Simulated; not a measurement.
# Band structure of ZrCl

```yaml
crystal:
  lattice:
    - [1.72248, 0.99447, 9.05747]
    - [-1.72248, 0.99447, 9.05747]
    - [0.00000, -1.98895, 9.05747]
  atoms:
    - { symbol: Zr, position: [0.12303, 0.12303, 0.12303] }
    - { symbol: Zr, position: [0.87697, 0.87697, 0.87697] }
    - { symbol: Cl, position: [0.39249, 0.39249, 0.39249] }
    - { symbol: Cl, position: [0.60751, 0.60751, 0.60751] }
```

Atoms are numbered in the order listed.

The cell is the one relaxed in the Materials Project (mp-27440), not relaxed further here; entries there can be hypothetical.

Theory: DFT, r2SCAN, all-electron LAPW, scalar-relativistic.

Settings: a Γ-centred 14×14×14 k mesh, Fermi–Dirac smearing of 0.08 eV, basis error target 0.5 meV/atom, no spin polarisation.

Points in fractions of the reciprocal vectors of this cell: Γ (0, 0, 0), T (0.5, 0.5, 0.5), H2 (0.825, 0.175, 0.5), H0 (0.5, -0.175, 0.175), L (0.5, 0, 0), S0 (0.337, -0.337, 0), S2 (0.663, 0, 0.337), F (0.5, 0, 0.5). The path joins them by straight lines in the order Γ–T–H2–H0–L–Γ–S0–S2–F; legs that retrace an earlier one aren't tabulated. Energies are in eV from the Fermi level.

Question: List the levels at F between -14 and 3 eV.

Answer: -7.60, -7.48, -6.35, -6.10, -5.64, -5.46, -2.34, -1.46, -1.43, 0.07, 0.96.

Question: List the levels at L between -14 and 3 eV.

Answer: -7.58, -7.47, -6.36, -6.14, -5.58, -5.53, -2.41, -1.45, -1.32, 0.03, 1.01.

Question: List the levels at H0 between -14 and 3 eV.

Answer: -7.04, -7.01, -6.74, -6.57, -6.12, -6.09, -2.06, -1.36, -1.34, 1.28, 1.34, 2.12, 2.62, 2.83, 2.89.

Question: What is the band gap?

Answer: None at this level of theory (metallic, semimetallic, or a small gap that the functional closes).

Time and hardware: the run behind this (4 atoms in its input) took 6.8 min of wall time on one thread of Arm Neoverse V1. Command: `dft run input.yaml --threads 1 --pin off --max-ram 4096MiB --backend cpu --events-out ev --progress --plain --runs-dir out`. The host was shared with other jobs. The program was a development build.
